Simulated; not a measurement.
# A run on CoO that went wrong

Someone meant to compute CoO with PBEsol, plane waves and PAW and wrote this input.

```yaml
crystal:
  lattice:
    - [1.6022198417, 0.9250420569, 5.1329417806]
    - [-1.6022198417, 0.9250420569, 5.1329417806]
    - [0.0, -1.8500841138, 5.1329417806]
  atoms:
    - { symbol: Co, position: [0.99948773, 0.99948773, 0.99948773], spin: -2.22 }
    - { symbol: Co, position: [0.49949059, 0.49949059, 0.49949059], spin: 2.22 }
    - { symbol: O, position: [0.37549553, 0.37549553, 0.37549553], spin: -0.17 }
    - { symbol: O, position: [0.8755255, 0.8755255, 0.8755255], spin: 0.17 }
basis:
  ecutwfc: 420
kpoints:
  mp_grid: { grid: [18, 18, 18] }
hamiltonian:
  xc: pbesol
  hubbard: { sites: [{ species: Fe, l: d, u_eff: 4.0 }] }
scf:
  occupations: { method: gaussian, width: 0.1 }
output:
  forces: true
  stress: true
  eigenvalues: true
  populations: true
magnetization:
  spin_polarized: true
```

Command:

```bash
dft run input.yaml --threads 1 --pin off --max-ram 2560MiB --backend cpu --events-out ev --progress --plain --runs-dir out
```

Output, shortened:

```text
Error: inconsistent input (hamiltonian.hubbard.sites[].species, crystal.atoms): hamiltonian.hubbard: Fe is not a species of this cell
```

Task: Which fault does the input hold?
A. Starting moments without spin polarisation
B. A key that the program doesn't know
C. A Hubbard U on a species that isn't in the cell
D. An atom listed twice
E. A cutoff meant in rydberg typed as eV

Result: C. The entry names no atom of the cell. The cure is the entry removed.

Fix (which also takes the starting moments of the reference run):

```diff
 crystal:
   atoms:
-    - { symbol: Co, position: [0.99948773, 0.99948773, 0.99948773], spin: -2.22 }
-    - { symbol: Co, position: [0.49949059, 0.49949059, 0.49949059], spin: 2.22 }
-    - { symbol: O, position: [0.37549553, 0.37549553, 0.37549553], spin: -0.17 }
-    - { symbol: O, position: [0.8755255, 0.8755255, 0.8755255], spin: 0.17 }
+    - { symbol: Co, position: [0.99948773, 0.99948773, 0.99948773], spin: -2.21 }
+    - { symbol: Co, position: [0.49949059, 0.49949059, 0.49949059], spin: 2.21 }
+    - { symbol: O, position: [0.37549553, 0.37549553, 0.37549553], spin: -0.16 }
+    - { symbol: O, position: [0.8755255, 0.8755255, 0.8755255], spin: 0.16 }
 hamiltonian:
-  hubbard: { sites: [{ species: Fe, l: d, u_eff: 4.0 }] }
```

The mended run converges, with no gap, a largest force of 0.109 eV/Å.

The mended run took 6.2 min on 1 thread of Arm Neoverse V2, with other jobs on the host, peak memory 1.6 GiB.

This zinc-blende form isn't the usual stable structure of the compound.